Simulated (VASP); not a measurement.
# WO3 (P6/mmm) in VASP: settings compared, part 2 of 2

VASP 6.6.1.

## Step 4: Electric field gradients, r2SCAN

The input, POSCAR:

```
WO3
1.0
    7.2980000000      0.0000000000      0.0000000000
   -3.6490000000      6.3202533968      0.0000000000
    0.0000000000      0.0000000000      3.8990000000
W O
3 9
Direct
    0.5000000000      0.0000000000      0.0000000000
    0.5000000000      0.5000000000      0.0000000000
    0.0000000000      0.5000000000      0.0000000000
    0.5000000000      0.0000000000      0.5000000000
    0.5000000000      0.5000000000      0.5000000000
    0.0000000000      0.5000000000      0.5000000000
    0.2115666284      0.4231332569      0.0000000000
    0.7884333716      0.2115666284      0.0000000000
    0.5768667431      0.7884333716      0.0000000000
    0.7884333716      0.5768667431      0.0000000000
    0.2115666284      0.7884333716      0.0000000000
    0.4231332569      0.2115666284      0.0000000000
```

The input, INCAR.step1:

```
PREC = Accurate
ENCUT = 520
ISMEAR = -1
SIGMA = 0.02
LREAL = F
LASPH = T
NELM = 100
NBANDS = 60
GGA = PE
ALGO = Normal
EDIFF = 1E-4
LWAVE = T
LCHARG = F
```

The input, INCAR.step2:

```
PREC = Accurate
ENCUT = 520
EDIFF = 1E-8
ISMEAR = -1
SIGMA = 0.02
LREAL = F
LASPH = T
NELM = 100
ALGO = Normal
ISIF = 2
LWAVE = F
LCHARG = F
METAGGA = R2SCAN
LMIXTAU = T
LEFG = T
NBANDS = 60
ISTART = 1
```

The input, KPOINTS:

```
Automatic mesh
0
Gamma
  4 4 6
```

Potentials or basis: VASP PAW PBE potentials, release 64 (W_sv, O).

The run is started by

```sh
cat potpaw_PBE.64/W_sv/POTCAR potpaw_PBE.64/O/POTCAR > POTCAR
cp INCAR.step1 INCAR
mpirun -np 1 vasp_std > vasp.out
cp INCAR.step2 INCAR
mpirun -np 1 vasp_std > vasp.out
```

OUTCAR:

```text
PREC = Accurate
   ENCUT = 520
   EDIFF = 1E-8
   ISMEAR = -1
   LREAL = F
   LASPH = T
   NELM = 100
   ISIF = 2
   METAGGA = R2SCAN
   ISTART = 1

 ion  position               nearest neighbor table
   1  0.500  0.000  0.000-   9 1.89  12 1.89  11 1.89   8 1.89   4 1.95   4 1.95
   2  0.500  0.500  0.000-   9 1.89  12 1.89  10 1.89   7 1.89   5 1.95   5 1.95
   3  0.000  0.500  0.000-   7 1.89  10 1.89   8 1.89  11 1.89   6 1.95   6 1.95
   4  0.500  0.000  0.500-   1 1.95   1 1.95
   5  0.500  0.500  0.500-   2 1.95   2 1.95
   6  0.000  0.500  0.500-   3 1.95   3 1.95
   7  0.212  0.423  0.000-   3 1.89   2 1.89
   8  0.788  0.212  0.000-   3 1.89   1 1.89
   9  0.577  0.788  0.000-   1 1.89   2 1.89
  10  0.788  0.577  0.000-   3 1.89   2 1.89
  11  0.212  0.788  0.000-   3 1.89   1 1.89
  12  0.423  0.212  0.000-   1 1.89   2 1.89

  LATTYP: Found a hexagonal cell.
 ALAT       =     7.2980000000
 C/A-ratio  =     0.5342559605

  Lattice vectors:

 A1 = (   7.2980000000,   0.0000000000,   0.0000000000)
 A2 = (  -3.6490000000,   6.3202533968,   0.0000000000)
 A3 = (   0.0000000000,   0.0000000000,   3.8990000000)

Analysis of symmetry for initial positions (statically):
=====================================================================
 Subroutine PRICEL returns:
 Original cell was already a primitive cell.

 Routine SETGRP: Setting up the symmetry group for a
 hexagonal supercell.

 Subroutine GETGRP returns: Found 24 space group operations
 (whereof 24 operations were pure point group operations)
 out of a pool of 24 trial point group operations.

The static configuration has the point symmetry D_6h.
[... 1210 lines left out ...]
     -1.82450      3.16013      0.00000        -0.000000     -0.000000      0.000000
      3.64900      0.00000      1.94950        -0.000000     -0.000000      0.000000
      1.82450      3.16013      1.94950        -0.000000     -0.000000      0.000000
     -1.82450      3.16013      1.94950        -0.000000     -0.000000      0.000000
     -0.00000      2.67431      0.00000        -0.000000      0.099713     -0.000000
      4.98198      1.33715      0.00000        -0.086354      0.049856     -0.000000
      1.33298      4.98310      0.00000        -0.086354     -0.049856      0.000000
      3.64900      3.64594      0.00000        -0.000000     -0.099713      0.000000
     -1.33298      4.98310      0.00000         0.086354     -0.049856      0.000000
      2.31602      1.33715      0.00000         0.086354      0.049856     -0.000000
 -----------------------------------------------------------------------------------
    total drift:                                0.000000     -0.000000     -0.000000

  FREE ENERGIE OF THE ION-ELECTRON SYSTEM (eV)
  ---------------------------------------------------
  free  energy   TOTEN  =      -234.4536886716 eV

  energy  without entropy=     -234.4536886715  energy(sigma->0) =     -234.45368867

 Electric field gradients (V/A^2)
---------------------------------------------------------------------
 ion       V_xx      V_yy      V_zz      V_xy      V_xz      V_yz
---------------------------------------------------------------------
   1     -57.545  -125.463   183.007    -0.000     0.000     0.000
   2    -108.484   -74.522   183.007    29.412    -0.000    -0.000
   3    -108.483   -74.524   183.007   -29.410    -0.000     0.000
   4     -23.837   -22.196    46.033    -0.004    -0.000    -0.000
   5     -22.603   -23.430    46.033    -0.716     0.000     0.000
   6     -22.602   -23.430    46.033     0.709     0.000    -0.000
   7      20.475    -8.786   -11.688    -0.003    -0.000     0.000
   8      -1.469    13.156   -11.687    12.665     0.000     0.000
   9      -1.469    13.157   -11.688   -12.672     0.000    -0.000
  10      20.475    -8.786   -11.688    -0.003    -0.000     0.000
  11      -1.469    13.156   -11.687    12.665     0.000     0.000
  12      -1.469    13.157   -11.688   -12.672     0.000    -0.000
---------------------------------------------------------------------

 Electric field gradients after diagonalization (V/A^2)
 (convention: |V_zz| > |V_xx| > |V_yy|)
----------------------------------------------------------------------
 ion       V_xx      V_yy      V_zz     asymmetry (V_yy - V_xx)/ V_zz
----------------------------------------------------------------------
   1    -125.463   -57.545   183.007       0.371
   2    -125.465   -57.541   183.007       0.371
   3    -125.463   -57.545   183.007       0.371
   4     -23.837   -22.196    46.033       0.036
   5     -23.844   -22.189    46.033       0.036
   6     -23.837   -22.196    46.033       0.036
   7     -11.688    -8.786    20.475       0.142
   8     -11.687    -8.781    20.468       0.142
   9     -11.688    -8.786    20.475       0.142
  10     -11.688    -8.786    20.475       0.142
  11     -11.687    -8.781    20.468       0.142
  12     -11.688    -8.786    20.475       0.142
----------------------------------------------------------------------

           NMR quadrupolar parameters

 Cq : quadrupolar parameter    Cq=e*Q*V_zz/h
 eta: asymmetry parameters     (V_yy - V_xx)/ V_zz
 Q  : nuclear electric quadrupole moment in mb (millibarn)
----------------------------------------------------------------------
 ion       Cq(MHz)       eta       Q (mb)
----------------------------------------------------------------------
   1       0.443       0.371       1.000
   2       0.443       0.371       1.000
   3       0.443       0.371       1.000
   4       0.111       0.036       1.000
   5       0.111       0.036       1.000
   6       0.111       0.036       1.000
   7       0.050       0.142       1.000
   8       0.049       0.142       1.000
   9       0.050       0.142       1.000
  10       0.050       0.142       1.000
  11       0.049       0.142       1.000
  12       0.050       0.142       1.000
----------------------------------------------------------------------
```

OUTCAR.step1:

```text
PREC = Accurate
   ENCUT = 520
   ISMEAR = -1
   LREAL = F
   LASPH = T
[... 1257 lines left out ...]
      1.33298      4.98310      0.00000         0.067149      0.038768     -0.000000
      3.64900      3.64594      0.00000        -0.000000      0.077537     -0.000000
     -1.33298      4.98310      0.00000        -0.067149      0.038768     -0.000000
      2.31602      1.33715      0.00000        -0.067149     -0.038768      0.000000
 -----------------------------------------------------------------------------------
    total drift:                                0.000000     -0.000000     -0.000000

  FREE ENERGIE OF THE ION-ELECTRON SYSTEM (eV)
  ---------------------------------------------------
  free  energy   TOTEN  =      -108.6626777908 eV

  energy  without entropy=     -108.6626777815  energy(sigma->0) =     -108.66267779
```

OSZICAR.step1:

```text
N       E                     dE             d eps       ncg     rms          rms(c)
DAV:   1     0.108560292362E+04    0.10856E+04   -0.55446E+04  2040   0.163E+03
DAV:   2    -0.457041902608E+02   -0.11313E+04   -0.10862E+04  2240   0.478E+02
DAV:   3    -0.134865158267E+03   -0.89161E+02   -0.88081E+02  2200   0.140E+02
DAV:   4    -0.136824696514E+03   -0.19595E+01   -0.19542E+01  2168   0.224E+01
DAV:   5    -0.136862570773E+03   -0.37874E-01   -0.37841E-01  2176   0.316E+00    0.813E+01
DAV:   6    -0.110061543594E+03    0.26801E+02   -0.13369E+02  2280   0.605E+01    0.202E+01
DAV:   7    -0.109354488499E+03    0.70706E+00   -0.15511E+01  2092   0.195E+01    0.201E+01
DAV:   8    -0.108810257439E+03    0.54423E+00   -0.31849E+00  2188   0.116E+01    0.500E+00
DAV:   9    -0.108664247969E+03    0.14601E+00   -0.38262E-01  2124   0.373E+00    0.980E-01
DAV:  10    -0.108663175231E+03    0.10727E-02   -0.28130E-02  2336   0.907E-01    0.333E-01
DAV:  11    -0.108663052880E+03    0.12235E-03   -0.60247E-03  2184   0.368E-01    0.174E-01
DAV:  12    -0.108662756133E+03    0.29675E-03   -0.99019E-04  1840   0.180E-01    0.422E-02
DAV:  13    -0.108662677791E+03    0.78342E-04   -0.12705E-04  1328   0.703E-02
   1 F= -.10866268E+03 E0= -.10866268E+03  d E =-.923186E-08
```

Run time: 8.9 min. Hardware: 1 thread of Intel Xeon 6975P-C (Granite Rapids), shared host; peak memory 0.39 GiB.

Results:

* Free energy: -234.4537 eV
* Pressure: -0.1 GPa
* Largest force: 0.100 eV/Å
* Band gap on the k mesh: 0.89 eV, indirect (least direct gap 1.83 eV)

Forces on the atoms (eV/Å):
```
W    0.000  0.000  0.000
W    0.000  0.000  0.000
W    0.000  0.000  0.000
O    0.000  0.000  0.000
O    0.000  0.000  0.000
O    0.000  0.000  0.000
O    0.000  0.100  0.000
O   -0.086  0.050  0.000
O   -0.086 -0.050  0.000
O    0.000 -0.100  0.000
O    0.086 -0.050  0.000
O    0.086  0.050  0.000
```

Electric field gradients, principal values (V/Å²):
```csv
atom,Vxx,Vyy,Vzz
1 W,-57.545,-125.463,183.007
2 W,-57.541,-125.465,183.007
3 W,-57.545,-125.463,183.007
4 O,-22.196,-23.837,46.033
5 O,-22.189,-23.844,46.033
6 O,-22.196,-23.837,46.033
7 O,-8.786,-11.688,20.475
8 O,-8.781,-11.687,20.468
9 O,-8.786,-11.688,20.475
10 O,-8.786,-11.688,20.475
11 O,-8.781,-11.687,20.468
12 O,-8.786,-11.688,20.475
```

Caveat: the PAW data sets were made with another functional, which shifts forces and pressure a little; spin-orbit coupling is left out, which moves the levels of the heavy elements.
